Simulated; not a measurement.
A relaxation computed with an electronic-structure code, from input to last step.

```yaml
crystal:
  lattice:
    - [5.8216461941, 3.3611289973, -6.3938253833]
    - [0.0, -6.7222579946, -6.3938253833]
    - [-5.8216461941, 3.3611289973, -6.3938253833]
  atoms:
    - { symbol: Ga, position: [0.0630976364, 0.3858986803, 0.0621366449] }
    - { symbol: Ga, position: [0.0555721091, 0.0555721091, 0.3889054424] }
    - { symbol: Ga, position: [0.3889054424, 0.3889054424, 0.7222387757] }
    - { symbol: Ga, position: [0.7222387757, 0.3889054424, 0.3889054424] }
    - { symbol: Ga, position: [0.3889054424, 0.0555721091, 0.0555721091] }
    - { symbol: Ga, position: [0.0555721091, 0.7222387757, 0.7222387757] }
    - { symbol: Ga, position: [0.3889054424, 0.7222387757, 0.3889054424] }
    - { symbol: Ga, position: [0.7222387757, 0.0555721091, 0.7222387757] }
    - { symbol: Ga, position: [0.7222387757, 0.7222387757, 0.0555721091] }
    - { symbol: Ga, position: [0.778970866, 0.1061282128, 0.1156814752] }
    - { symbol: Ga, position: [0.7777943313, 0.7777943313, 0.444460998] }
    - { symbol: Ga, position: [0.1083971739, 0.1109406915, 0.7786728709] }
    - { symbol: Ga, position: [0.444460998, 0.1111276646, 0.444460998] }
    - { symbol: Ga, position: [0.1111276646, 0.7777943313, 0.1111276646] }
    - { symbol: Ga, position: [0.7625534584, 0.4506959527, 0.7772598297] }
    - { symbol: Ga, position: [0.1111276646, 0.444460998, 0.444460998] }
    - { symbol: Ga, position: [0.444460998, 0.7777943313, 0.7777943313] }
    - { symbol: Ga, position: [0.444460998, 0.444460998, 0.1111276646] }
    - { symbol: Ga, position: [0.9378071676, 0.2665090319, 0.92217546] }
    - { symbol: P, position: [0.9308723354, 0.9308723354, 0.2642056687] }
    - { symbol: P, position: [0.2642056687, 0.2642056687, 0.597539002] }
    - { symbol: P, position: [0.597539002, 0.2642056687, 0.2642056687] }
    - { symbol: P, position: [0.2642056687, 0.9308723354, 0.9308723354] }
    - { symbol: P, position: [0.9308723354, 0.597539002, 0.597539002] }
    - { symbol: P, position: [0.2642056687, 0.597539002, 0.2642056687] }
    - { symbol: P, position: [0.597539002, 0.9308723354, 0.597539002] }
    - { symbol: P, position: [0.597539002, 0.597539002, 0.9308723354] }
    - { symbol: P, position: [0.9864278909, 0.3197612243, 0.3197612243] }
    - { symbol: P, position: [0.9864278909, 0.9864278909, 0.6530945576] }
    - { symbol: P, position: [0.3197612243, 0.3197612243, 0.9864278909] }
    - { symbol: P, position: [0.6530945576, 0.3197612243, 0.6530945576] }
    - { symbol: P, position: [0.3197612243, 0.9864278909, 0.3197612243] }
    - { symbol: P, position: [0.9864278909, 0.6530945576, 0.9864278909] }
    - { symbol: P, position: [0.3197612243, 0.6530945576, 0.6530945576] }
    - { symbol: P, position: [0.6530945576, 0.9864278909, 0.9864278909] }
    - { symbol: P, position: [0.6530945576, 0.6530945576, 0.3197612243] }
  host:
    lattice:
      - [3.8810974627, 0.0, 0.0]
      - [-1.9405487314, 3.3611289973, 0.0]
      - [0.0, 0.0, 6.3938253833]
    atoms:
      - { symbol: Ga, position: [0.6666666667, 0.3333333333, 0.4999503395] }
      - { symbol: Ga, position: [0.3333333333, 0.6666666667, -4.96605e-05] }
      - { symbol: P, position: [0.6666666667, 0.3333333333, 0.8740496605] }
      - { symbol: P, position: [0.3333333333, 0.6666666667, 0.3740496605] }
basis:
  ecutwfc: 420
  xc_grid: 2
kpoints:
  mp_grid: { grid: [2, 2, 2], shift: [0.5, 0.5, 0.5] }
hamiltonian:
  xc: pbe
scf:
  occupations: { method: gaussian, width: 0.01 }
output:
  forces: true
  stress: false
  eigenvalues: true
  charged_corrections:
    defect_position: [0.93087234, 0.26420567, 0.93087234]
    epsilon: [[12.1747, 0.0, 0.0], [0.0, 12.1747, 0.0], [0.0, 0.0, 12.9626]]
  write_density: true
  write_potential: true
  elf: true
  volumetric_format: npy
relax:
  adjacent_minimum: "off"
  f_tol: 0.025
  max_steps: 45
```

```bash
dft run input.yaml --threads 4 --pin off --max-ram 10240MiB --backend cpu --events-out ev --progress --plain --runs-dir out
```

All numbers below come from DFT PBE, scalar-relativistic, plane waves, PAW.

The cell holds a point defect: Ga on a P site (b), neutral.

Of 7 frames 5 are shown, positions in Å and forces in eV/Å; the SCF threshold varies from step to step. The mark taken_back stands on steps that the optimiser undid.

```xyz
36
Lattice="5.8216 3.3611 -6.3938 0.0000 -6.7223 -6.3938 -5.8216 3.3611 -6.3938" Properties=species:S:1:pos:R:3:forces:R:3 pbc="T T T" step=1 free_energy_over_end_meV_per_atom=7.75
Ga    0.0056   -2.1732   -3.2681   -0.1723   -0.6240    0.7955
Ga   -1.9405    1.1204   -3.1972   -0.1073   -0.0253   -0.0339
Ga   -1.9405    1.1204   -9.5911   -0.0229    0.0239    0.1076
Ga    1.9405    1.1204   -9.5911    0.0637    0.0292    0.0429
Ga    1.9405    1.1204   -3.1972    0.0228   -0.0644    0.0425
Ga   -3.8811   -2.2408   -9.5911   -0.1108   -0.0502    0.0094
Ga    0.0000   -2.2408   -9.5911   -0.0130    0.0036    0.0018
Ga    0.0000    4.4815   -9.5911    0.0577    0.0693   -0.0101
Ga    3.8811   -2.2408   -9.5911    0.1638    0.0545   -0.0334
Ga    3.8614    2.2936   -6.3988   -0.2850   -0.3043    0.3994
Ga    1.9405   -1.1204  -12.7880   -0.1085   -0.0024    0.0988
Ga   -3.9021    2.2358   -6.3811    0.9130    0.5598    0.5690
Ga    0.0000    2.2408   -6.3941   -0.0613    0.0392    0.0856
Ga    0.0000   -4.4815   -6.3941    0.0642   -0.0895    0.1946
Ga   -0.0856    2.1458  -12.7270    0.7067    0.2323   -0.0130
Ga   -1.9405   -1.1204   -6.3941   -0.1077    0.0904    0.1487
Ga   -1.9405   -1.1204  -12.7880   -0.0658   -0.0663    0.0659
Ga    1.9405   -1.1204   -6.3941    0.0447    0.0551    0.1709
Ga    0.0910    4.4601  -13.5964   -0.7472   -0.5153   -1.0574
P     3.8811   -2.2408  -13.5930    0.1320    0.1913   -0.2351
P    -1.9405    1.1204   -7.1991   -0.0380    0.0165   -0.0476
P     1.9405    1.1204   -7.1991    0.1414    0.0256   -0.1144
P    -3.8811   -2.2408  -13.5930    0.0366   -0.0180   -0.0514
P     1.9405    1.1204  -13.5930   -0.2084    0.1621   -0.0013
P     0.0000   -2.2408   -7.1991    0.0000   -0.0091   -0.0317
P     0.0000   -2.2408  -13.5930    0.0158   -0.0165   -0.0258
P    -1.9405    1.1204  -13.5930   -0.4786   -0.3141   -0.2396
P     3.8811    2.2408  -10.3960   -0.2512    0.1828   -0.4536
P     1.9405   -1.1204  -16.7899    0.2465    0.1400    0.1808
P    -3.8811    2.2408  -10.3960    0.3509    0.2336   -0.4786
P     0.0000    2.2408  -10.3960   -0.0766   -0.2598    0.3412
P     0.0000   -4.4815  -10.3960    0.0149    0.0322   -0.0425
P     0.0000    2.2408  -16.7899    0.0008    0.1675   -0.2458
P    -1.9405   -1.1204  -10.3960    0.0400   -0.0041   -0.0471
P    -1.9405   -1.1204  -16.7899   -0.1261    0.0836   -0.0597
P     1.9405   -1.1204  -10.3960   -0.0350   -0.0290   -0.0328
36
Lattice="5.8216 3.3611 -6.3938 0.0000 -6.7223 -6.3938 -5.8216 3.3611 -6.3938" Properties=species:S:1:pos:R:3:forces:R:3 pbc="T T T" step=3 free_energy_over_end_meV_per_atom=0.13
Ga   -0.0122   -2.2330   -3.2620    0.0490   -0.0031   -0.1492
Ga   -1.9279    1.0954   -3.2012    0.0333   -0.0095    0.0037
Ga   -1.9761    1.1293   -9.5799   -0.0068   -0.0214   -0.0118
Ga    1.9659    1.1220   -9.6003    0.0173   -0.0003   -0.0055
Ga    1.9410    1.0852   -3.1955   -0.0411   -0.0083    0.0119
Ga   -3.9035   -2.2088   -9.5816    0.0301    0.0172    0.0067
Ga    0.0019   -2.2423   -9.5971   -0.0015   -0.0032   -0.0132
Ga    0.0138    4.4778   -9.5803    0.0113   -0.0234    0.0396
Ga    3.9123   -2.2206   -9.5993   -0.0317    0.0269    0.0300
Ga    3.8253    2.2581   -6.2928    0.0533    0.0136    0.0199
Ga    1.9468   -1.1144  -12.7860    0.0050    0.0013   -0.0170
Ga   -3.8680    2.2807   -6.2900    0.0081    0.0609   -0.0343
Ga    0.0037    2.2375   -6.3900   -0.0103    0.0113   -0.0017
Ga    0.0110   -4.4965   -6.4249   -0.0158    0.0068   -0.0525
Ga   -0.0450    2.1969  -12.6926   -0.0258    0.0473   -0.0129
Ga   -1.9630   -1.1055   -6.4277    0.0043   -0.0061   -0.0350
Ga   -1.9446   -1.1224  -12.7783   -0.0070    0.0306   -0.0221
Ga    1.9498   -1.1233   -6.4287    0.0020   -0.0176   -0.0521
Ga    0.0382    4.4628  -13.6892   -0.0351   -0.0174    0.1351
P     3.8956   -2.2708  -13.6037   -0.0219    0.0127    0.0048
P    -1.9680    1.1392   -7.1964   -0.0157    0.0037    0.0045
P     1.9626    1.1183   -7.2156   -0.0103    0.0047   -0.0056
P    -3.8694   -2.2495  -13.5992    0.0319   -0.0190    0.0142
P     1.9051    1.1485  -13.5913    0.0245   -0.0477   -0.0050
P    -0.0101   -2.2408   -7.2159   -0.0067    0.0071    0.0258
P     0.0044   -2.2406  -13.5781    0.0060   -0.0082   -0.0325
P    -1.9377    1.1098  -13.6085    0.0058   -0.0460    0.0280
P     3.8678    2.2485  -10.4638    0.0116   -0.0075    0.0430
P     1.9679   -1.0950  -16.7220   -0.0182   -0.0121   -0.0117
P    -3.8778    2.2425  -10.4670   -0.0257   -0.0226    0.0789
P    -0.0085    2.2106  -10.3360    0.0028    0.0190    0.0006
P     0.0102   -4.4882  -10.3975   -0.0087    0.0022    0.0106
P     0.0027    2.2411  -16.8565    0.0024    0.0167    0.0323
P    -1.9417   -1.1152  -10.3902   -0.0212   -0.0033   -0.0036
P    -1.9507   -1.1148  -16.7340   -0.0037    0.0034   -0.0236
P     1.9485   -1.1232  -10.3994    0.0083   -0.0084   -0.0001
36
Lattice="5.8216 3.3611 -6.3938 0.0000 -6.7223 -6.3938 -5.8216 3.3611 -6.3938" Properties=species:S:1:pos:R:3:forces:R:3 pbc="T T T" step=4 free_energy_over_end_meV_per_atom=0.21 taken_back
Ga    0.0056   -2.2507   -3.2708   -0.0001    0.0195   -0.0064
Ga   -1.9279    1.0879   -3.2028   -0.0075    0.0075   -0.0255
Ga   -1.9747    1.1167   -9.5839    0.0091    0.0272    0.0101
Ga    1.9743    1.1218   -9.5937   -0.0027    0.0008    0.0030
Ga    1.9272    1.0809   -3.2005    0.0331    0.0098   -0.0165
Ga   -3.9001   -2.2225   -9.5786   -0.0092    0.0050   -0.0028
Ga   -0.0008   -2.2443   -9.5962    0.0084    0.0097    0.0034
Ga    0.0060    4.4683   -9.5754   -0.0133    0.0133   -0.0262
Ga    3.9066   -2.2208   -9.5870    0.0081   -0.0119   -0.0072
Ga    3.8646    2.2892   -6.2905   -0.0929   -0.0773    0.0468
Ga    1.9468   -1.1228  -12.7837   -0.0503   -0.0035    0.0521
Ga   -3.8874    2.3213   -6.2935    0.0234   -0.1116   -0.0476
Ga   -0.0033    2.2383   -6.3913    0.0018   -0.0951   -0.0509
Ga    0.0054   -4.4779   -6.4323    0.0057    0.0001    0.0239
Ga   -0.0333    2.1977  -12.7002   -0.0305   -0.0409    0.0710
Ga   -1.9727   -1.1029   -6.4289    0.0208    0.0157    0.0271
Ga   -1.9414   -1.1190  -12.7821    0.0175   -0.0394    0.0338
Ga    1.9597   -1.1173   -6.4338   -0.0060    0.0186    0.0242
Ga    0.0234    4.4492  -13.6852    0.0534    0.0656   -0.0178
P     3.8892   -2.2491  -13.6057    0.0579   -0.0189   -0.0348
P    -1.9959    1.1422   -7.1996    0.0549    0.0486    0.0374
P     1.9858    1.1298   -7.2086   -0.0476    0.0473    0.0203
P    -3.8699   -2.2270  -13.6056   -0.0324   -0.0053   -0.0104
P     1.9099    1.1270  -13.5885    0.0031    0.0515   -0.0325
P    -0.0096   -2.2229   -7.2131   -0.0045    0.0024   -0.0132
P     0.0035   -2.2435  -13.5796    0.0000   -0.0012    0.0041
P    -1.9313    1.1014  -13.5986    0.0039    0.0773   -0.0247
P     3.8797    2.2400  -10.4587   -0.0025   -0.0107   -0.0066
P     1.9599   -1.1064  -16.7275    0.0042   -0.0007    0.0098
P    -3.8744    2.2365  -10.4640   -0.0038   -0.0022   -0.0176
P    -0.0048    2.2042  -10.3373   -0.0013   -0.0097   -0.0051
P     0.0025   -4.4889  -10.3987   -0.0083    0.0050    0.0029
P     0.0046    2.2281  -16.8559   -0.0112   -0.0037   -0.0180
P    -1.9465   -1.1254  -10.3937    0.0057    0.0027   -0.0050
P    -1.9581   -1.1141  -16.7324    0.0169   -0.0032    0.0129
P     1.9478   -1.1260  -10.3949   -0.0035    0.0073   -0.0139
36
Lattice="5.8216 3.3611 -6.3938 0.0000 -6.7223 -6.3938 -5.8216 3.3611 -6.3938" Properties=species:S:1:pos:R:3:forces:R:3 pbc="T T T" step=5 free_energy_over_end_meV_per_atom=0.01
Ga    0.0007   -2.2426   -3.2705    0.0133   -0.0089    0.0014
Ga   -1.9267    1.0907   -3.2045   -0.0033   -0.0027    0.0032
Ga   -1.9734    1.1233   -9.5816    0.0035   -0.0013   -0.0069
Ga    1.9721    1.1219   -9.5967    0.0036    0.0022   -0.0075
Ga    1.9323    1.0844   -3.1972    0.0001   -0.0024    0.0080
Ga   -3.9011   -2.2146   -9.5824   -0.0007   -0.0014   -0.0005
Ga    0.0004   -2.2410   -9.5980   -0.0015    0.0048    0.0019
Ga    0.0118    4.4742   -9.5779    0.0050   -0.0019   -0.0009
Ga    3.9076   -2.2172   -9.5891    0.0032    0.0063    0.0064
Ga    3.8364    2.2678   -6.2837   -0.0007   -0.0004    0.0185
Ga    1.9443   -1.1186  -12.7859   -0.0008    0.0034   -0.0023
Ga   -3.8716    2.2957   -6.2980   -0.0058    0.0061   -0.0133
Ga   -0.0007    2.2349   -6.3915   -0.0014   -0.0008   -0.0023
Ga    0.0067   -4.4898   -6.4323   -0.0037   -0.0055    0.0006
Ga   -0.0409    2.2013  -12.6915   -0.0179    0.0030   -0.0006
Ga   -1.9660   -1.1042   -6.4281   -0.0039   -0.0088    0.0002
Ga   -1.9420   -1.1211  -12.7816   -0.0071    0.0063   -0.0080
Ga    1.9524   -1.1191   -6.4302    0.0021   -0.0083   -0.0020
Ga    0.0286    4.4618  -13.6839    0.0067    0.0015   -0.0044
P     3.8913   -2.2661  -13.6063    0.0111    0.0017   -0.0020
P    -1.9759    1.1400   -7.1983   -0.0071   -0.0008    0.0068
P     1.9683    1.1251   -7.2120    0.0061   -0.0054    0.0066
P    -3.8688   -2.2412  -13.6021    0.0016    0.0043    0.0027
P     1.9071    1.1402  -13.5917    0.0041    0.0018   -0.0033
P    -0.0104   -2.2328   -7.2151    0.0014   -0.0037   -0.0005
P     0.0038   -2.2450  -13.5808    0.0023    0.0105    0.0061
P    -1.9349    1.1086  -13.5998    0.0036   -0.0033   -0.0058
P     3.8765    2.2421  -10.4604   -0.0014    0.0046    0.0008
P     1.9654   -1.1009  -16.7288   -0.0046   -0.0020    0.0066
P    -3.8746    2.2400  -10.4628   -0.0081    0.0022   -0.0005
P    -0.0048    2.2086  -10.3334   -0.0017    0.0023   -0.0085
P     0.0052   -4.4864  -10.3985    0.0037   -0.0050    0.0012
P     0.0024    2.2340  -16.8584    0.0010    0.0054    0.0060
P    -1.9446   -1.1190  -10.3940    0.0014    0.0010    0.0042
P    -1.9545   -1.1126  -16.7267   -0.0022   -0.0028   -0.0171
P     1.9480   -1.1234  -10.3989   -0.0019   -0.0018    0.0053
36
Lattice="5.8216 3.3611 -6.3938 0.0000 -6.7223 -6.3938 -5.8216 3.3611 -6.3938" Properties=species:S:1:pos:R:3:forces:R:3 pbc="T T T" step=7 free_energy_over_end_meV_per_atom=0.00
Ga    0.0045   -2.2440   -3.2712    0.0006    0.0001   -0.0006
Ga   -1.9267    1.0902   -3.2040   -0.0002   -0.0004    0.0000
Ga   -1.9724    1.1236   -9.5822    0.0005    0.0000    0.0007
Ga    1.9732    1.1226   -9.5978    0.0003    0.0000   -0.0007
Ga    1.9323    1.0842   -3.1958    0.0000   -0.0002   -0.0004
Ga   -3.9004   -2.2156   -9.5820    0.0003   -0.0004    0.0009
Ga    0.0001   -2.2414   -9.5980   -0.0003    0.0005    0.0002
Ga    0.0123    4.4739   -9.5769   -0.0004   -0.0005    0.0000
Ga    3.9079   -2.2164   -9.5895    0.0001    0.0005   -0.0011
Ga    3.8361    2.2665   -6.2809   -0.0006   -0.0008   -0.0009
Ga    1.9451   -1.1173  -12.7859    0.0003    0.0005    0.0000
Ga   -3.8724    2.2984   -6.2993   -0.0006   -0.0003    0.0001
Ga   -0.0009    2.2344   -6.3921    0.0003   -0.0004   -0.0001
Ga    0.0057   -4.4910   -6.4314   -0.0004    0.0005    0.0002
Ga   -0.0456    2.2038  -12.6930   -0.0015   -0.0003    0.0000
Ga   -1.9674   -1.1053   -6.4275   -0.0003    0.0006    0.0002
Ga   -1.9420   -1.1200  -12.7819    0.0012   -0.0007    0.0011
Ga    1.9514   -1.1212   -6.4314   -0.0017    0.0003    0.0002
Ga    0.0294    4.4640  -13.6852    0.0006    0.0003    0.0008
P     3.8919   -2.2676  -13.6057    0.0002    0.0006   -0.0004
P    -1.9775    1.1398   -7.1978    0.0006   -0.0005    0.0001
P     1.9690    1.1237   -7.2120   -0.0006   -0.0001    0.0009
P    -3.8684   -2.2391  -13.6014   -0.0006   -0.0003   -0.0003
P     1.9050    1.1418  -13.5915    0.0003   -0.0009   -0.0013
P    -0.0120   -2.2343   -7.2151    0.0007    0.0003    0.0001
P     0.0045   -2.2439  -13.5796   -0.0006    0.0006    0.0001
P    -1.9360    1.1079  -13.6013    0.0012    0.0004   -0.0001
P     3.8786    2.2417  -10.4597   -0.0003    0.0000   -0.0006
P     1.9651   -1.1015  -16.7289    0.0006    0.0001   -0.0001
P    -3.8737    2.2405  -10.4638   -0.0002    0.0000   -0.0002
P    -0.0045    2.2092  -10.3351    0.0002   -0.0001    0.0004
P     0.0056   -4.4873  -10.3984    0.0000    0.0001   -0.0004
P     0.0034    2.2336  -16.8577   -0.0004    0.0001    0.0002
P    -1.9444   -1.1188  -10.3938    0.0006    0.0000   -0.0008
P    -1.9545   -1.1128  -16.7263    0.0003   -0.0002    0.0012
P     1.9479   -1.1232  -10.3984   -0.0001    0.0003    0.0006
```

Time: 3.8 min on 4 threads of Arm Neoverse V2 (shared host), peak memory 2.8 GiB.